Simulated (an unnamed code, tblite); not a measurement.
## A script for ZnCdS₂ (GFN1-xTB)

These are simulated results from tblite 0.8.0, not measurements. The cell began as a database structure and was relaxed with r2SCAN in plane waves (unnamed code). It may be hypothetical. All runs are without spin polarisation.

The symmetry is P3m1 (No. 156, trigonal); a = 3.965 Å, c = 6.577 Å in the conventional setting, 22.38 Å³ an atom. Zn has 4 S at 2.33–2.40 Å; Cd has 4 S at 2.50–2.53 Å; S has 3 Zn at 2.40 Å and 1 Cd at 2.53 Å; S has 1 Zn at 2.33 Å and 3 Cd at 2.50 Å.

tblite solves periodic systems at the zone centre alone, so the script builds a cluster of 3×3×2 conventional cells (72 atoms), which folds in a coarse mesh of k points.

The script, run.py:

```python
import json
from ase import Atoms
from ase.build import make_supercell
from ase.units import Bohr, GPa, Hartree
from tblite.interface import Calculator

atoms = Atoms(['Zn', 'Cd', 'S', 'S'],
              cell=[[3.964916, 0.0, 0.0], [-1.982458, 3.433718, 0.0], [0.0, 0.0, 6.576845]],
              scaled_positions=[[0.0, -0.0, 0.999946], [0.333333, 0.666667, 0.506674], [0.333333, 0.666667, 0.891888], [0.0, -0.0, 0.353492]],
              pbc=True)
cluster = make_supercell(atoms, [[3, 0, 0], [0, 3, 0], [0, 0, 2]])
calc = Calculator('GFN1-xTB', cluster.numbers, cluster.positions / Bohr, lattice=cluster.cell[:] / Bohr, periodic=cluster.pbc)
calc.set('temperature', 0.02 / Hartree)
calc.set('max-iter', 150)
res = calc.singlepoint()
levels = res.get('orbital-energies') * Hartree
nv = round(res.get('orbital-occupations').sum() / 2)
cells = len(cluster) // len(atoms)
out = {'energy_per_cell': res.get('energy') * Hartree / cells, 'homo': levels[nv - 1], 'lumo': levels[nv],
       'stress': (-res.get('virial') * Hartree / cluster.get_volume() / GPa).tolist(), 'charges': res.get('charges')[:len(atoms)].tolist(), 'electrons': 2 * nv / cells}
json.dump(out, open('results.json', 'w'))
for key, value in out.items():
    print(key, value)
```

Command: `python run.py`.

The log:

```
------------------------------------------------------------
  cycle        total energy    energy error   density error
------------------------------------------------------------
      1     -157.8198404484  -1.5750880E+02   7.2113209E-01
      2     -152.3186410953   5.5011994E+00   5.3977722E-01
      3     -162.1973911764  -9.8787501E+00   3.6095359E-01
      4     -165.4295917467  -3.2322006E+00   5.6937844E-02
      5     -165.4650280867  -3.5436340E-02   3.7302445E-02
      6     -165.3900622527   7.4965834E-02   4.8991089E-02
      7     -165.4125999140  -2.2537661E-02   4.3362300E-02
      8     -165.4797249976  -6.7125084E-02   1.6350532E-02
      9     -165.4759485718   3.7764258E-03   2.3186630E-02
     10     -165.4944226516  -1.8474080E-02   3.1500960E-03
     11     -165.4948192334  -3.9658175E-04   1.1942296E-03
     12     -165.4948966900  -7.7456614E-05   2.5342757E-04
     13     -165.4948823653   1.4324711E-05   5.1421439E-04
     14     -165.4948954845  -1.3119201E-05   2.3765714E-04
     15     -165.4948989183  -3.4338207E-06   3.7040478E-05
     16     -165.4948989780  -5.9638438E-08   1.7455539E-05
------------------------------------------------------------

energy_per_cell -250.18586561961422
homo -11.57981358228323
lumo -11.579813180539194
stress [[5.759287779482684, -7.789053930526572e-05, 5.153943015419948e-06], [-7.789053930529068e-05, 5.759202841359422, -2.2613243834340577e-07], [5.153943015437536e-06, -2.2613243832866742e-07, 5.411181400083671]]
charges [0.3231558474311307, 0.11308234453340449, -0.2394612146146627, -0.19673457378076914]
electrons 16.0
```

The cycle table is in hartree for the whole cluster, and the lines after it are in eV (the energy for one cell). The printed stress is in GPa and positive in compression, and the pressure is its mean diagonal.

GFN1-xTB gives no gap at the points read. On the same cell, plane-wave PBE (unnamed code, 12×12×4 k points and the special points) gives a gap of 1.39 eV and r2SCAN a gap of 1.88 eV; on shared hosts these took about 19 and 46 core-seconds on the 4-atom cell. Semilocal gaps usually lie below measured ones. This method closes a gap that PBE finds, a failure in kind.

The same script was run on cells scaled at fixed shape and fractional coordinates:

| volume (Å³/atom) | energy (meV/atom) | pressure (GPa, positive in compression) | gap (eV) |
| --- | --- | --- | --- |
| 19.70 | 179.1 | 16.94 | 0.00 |
| 21.04 | 66.1 | 10.38 | 0.00 |
| 22.38 | 0.0 | 5.64 | 0.00 |
| 23.73 | -31.9 | 2.14 | 0.00 |
| 25.07 | -38.2 | -0.51 | 0.00 |

A Birch-Murnaghan fit puts the minimum at 24.79 Å³/atom, 10.7 % above the given cell, with a bulk modulus of 44.1 GPa at fixed shape.

xTB was fitted mostly to molecules, and a small cluster samples few k points, so gaps, pressures and kinks along a curve can be far from a solid's.

Spin-orbit coupling is left out.
